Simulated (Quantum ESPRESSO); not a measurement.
## In2Pt (Damiaoite): equation of state with PBE

Crystal: In2Pt (Damiaoite).

```
Pt In
1.0
     0.00000    3.18200    3.18200
     3.18200    0.00000    3.18200
     3.18200    3.18200    0.00000
Pt In
1 2
Direct
  0.00000 0.00000 0.00000
  0.75000 0.75000 0.75000
  0.25000 0.25000 0.25000
```

```yaml
Program: Quantum ESPRESSO 7.5
Task: equation of state
Functional: PBE
Potentials_or_basis: SSSP 1.3 efficiency PBE
Cutoff: 748 eV
Density_cutoff: 5987 eV
k_mesh: 7 × 7 × 7
Occupations: fermi-dirac, width 0.05 eV
Spin: no spin polarisation
Mixing_beta: 0.5
Most_SCF_iterations: 120
SCF_threshold: 6e-10 Ry
```

```yaml
Equilibrium_volume: 22.65 Å³/atom
Bulk_modulus: 93 GPa
Pressure_derivative_of_the_bulk_modulus: 5.3
```

Energy against volume, from the lowest point:
```csv
volume (Å³/atom),energy (meV/atom)
20.190,98.44
20.620,64.16
21.049,38.15
21.479,19.52
21.908,7.42
22.338,1.15
22.767,0.00
```

All runs of the series together: 5.5 min on 1 thread of Arm Neoverse V2 (shared host).

Spin-orbit coupling is left out, which matters for the levels of Pt. PBE usually gives volumes a little too large and moduli too small.
